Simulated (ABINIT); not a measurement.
BaLiF3:

```xyz
5
Lattice="3.9886 0.0000 0.0000 0.0000 3.9886 0.0000 0.0000 0.0000 3.9886" Properties=species:S:1:pos:R:3 pbc="T T T"
Ba    0.0000    0.0000    0.0000
F     1.9943    0.0000    1.9943
F     1.9943    1.9943    0.0000
F     0.0000    1.9943    1.9943
Li    1.9943    1.9943    1.9943
```

The cell comes from a database or a generator and needn't be the stable form of this composition.

| Quantity | Value |
| --- | --- |
| Program | ABINIT 10.8.3 (patched build) |
| Task | relaxation of cell and atoms |
| Functional | LDA |
| Potentials or basis | PseudoDojo NC SR LDA v0.4.1 standard |
| Cutoff | 1143 eV |
| k mesh | 5 × 5 × 5 |
| Occupations | fermi-dirac, width 0.05 eV |
| Spin | no spin polarisation |

At the start: pressure -5.7 GPa; volume 12.69 Å³/atom.

Problem. Where does the relaxation end?

Solution. Over 5 steps the energy falls by 17.1 meV/atom and the volume is 11.80 Å³/atom (-7.0 %); space group Pm-3m (No. 221, to 0.05 Å).

Step by step:
```csv
step,energy change (eV),largest force (eV/Å),pressure (GPa),volume (Å³)
1,0.0000,0.0000,-5.71,63.45
2,-0.0353,0.0000,-4.53,62.35
3,-0.0846,0.0000,0.66,58.57
4,-0.0855,0.0000,-0.06,59.02
5,-0.0855,0.0000,0.00,58.98
```

Final structure:
```
Ba F Li
1.0
     3.89258    0.00000    0.00000
     0.00000    3.89258    0.00000
     0.00000    0.00000    3.89258
Ba F Li
1 3 1
Cartesian
  0.0000 0.0000 0.0000
  1.9463 0.0000 1.9463
  1.9463 1.9463 0.0000
  0.0000 1.9463 1.9463
  1.9463 1.9463 1.9463
```

Caveat: this set's barium file shifts pressures by 1 GPa against other sets; this release of the barium file is off.

The LDA cell relaxation behind this (5 atoms in its input) needed 3.9 min of wall time on one thread of Arm Neoverse V1. Command: `abinit run.abi > log 2>&1`. The host was shared with other jobs.
